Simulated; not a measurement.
Na2Te (Fm-3m), one atom moved over a plane

All numbers below come from DFT PBEsol, scalar-relativistic, plane waves, PAW. The runs took a 420 eV cutoff, a Γ-centred 6×6×6 mesh and Gaussian smearing (0.05 eV). Spin–orbit coupling is left out, which matters for the heavy elements here. No spin polarisation. Energies are free energies at this smearing, counted from the undisturbed cell; pressure is positive in compression.

Zero of the scan (as given, not relaxed at this level; it stands at -0.5 GPa, and it needn't be the usual structure):

```
CELL_PARAMETERS angstrom
0.00000 3.65700 3.65700
3.65700 0.00000 3.65700
3.65700 3.65700 0.00000
ATOMIC_POSITIONS crystal
Na 0.25000 0.25000 0.25000
Na 0.75000 0.75000 0.75000
Te 0.00000 0.00000 0.00000
```

Atom 3 (Te) is moved by p along (0.707, 0.707, 0.000) and q along (0.000, 0.000, 1.000) (Å), all else fixed. Points are written (p, q).

Energy above the undisturbed cell in eV/cell (a dash: not computed):

| p \ q | -0.450 | -0.225 | 0.000 | 0.225 | 0.450 |
| --- | --- | --- | --- | --- | --- |
| -0.450 | 0.57 | 0.32 | 0.24 | 0.32 | 0.57 |
| -0.225 | 0.29 | 0.11 | 0.05 | 0.11 | 0.29 |
| 0.000 | 0.21 | 0.05 | 0.00 | 0.05 | 0.21 |
| 0.225 | 0.29 | 0.11 | 0.05 | 0.11 | 0.29 |
| 0.450 | 0.57 | 0.32 | 0.24 | 0.32 | 0.57 |

Pressure in GPa:

```
 p \ q  -0.450  -0.225  0.000  0.225  0.450
-0.450     2.2     1.1    0.7    1.1    2.2
-0.225     1.0     0.1   -0.2    0.1    1.0
 0.000     0.6    -0.2   -0.5   -0.2    0.6
 0.225     1.0     0.1   -0.2    0.1    1.0
 0.450     2.2     1.1    0.7    1.1    2.2
```

Gap on the k-mesh in eV:

```
 p \ q  -0.450  -0.225  0.000  0.225  0.450
-0.450    1.89    1.93   1.93   1.93   1.89
-0.225    1.89    1.94   1.94   1.94   1.89
 0.000    1.88    1.93   1.95   1.93   1.88
 0.225    1.89    1.94   1.94   1.94   1.89
 0.450    1.89    1.93   1.93   1.93   1.89
```

Cost: 9 of the runs behind this (PBEsol single point; inputs of 3 atoms) needed 2.8 to 19 s of wall time each (median 8.6 s), on one thread of Arm Neoverse V1 or Intel Xeon Platinum 8375C (Ice Lake). Launch command of the longest: `dft run input.yaml --threads 1 --pin off --max-ram 2560MiB --backend cpu --events-out ev --progress --plain --runs-dir out`. The hosts were shared, so the times are rough. The program was a development build.
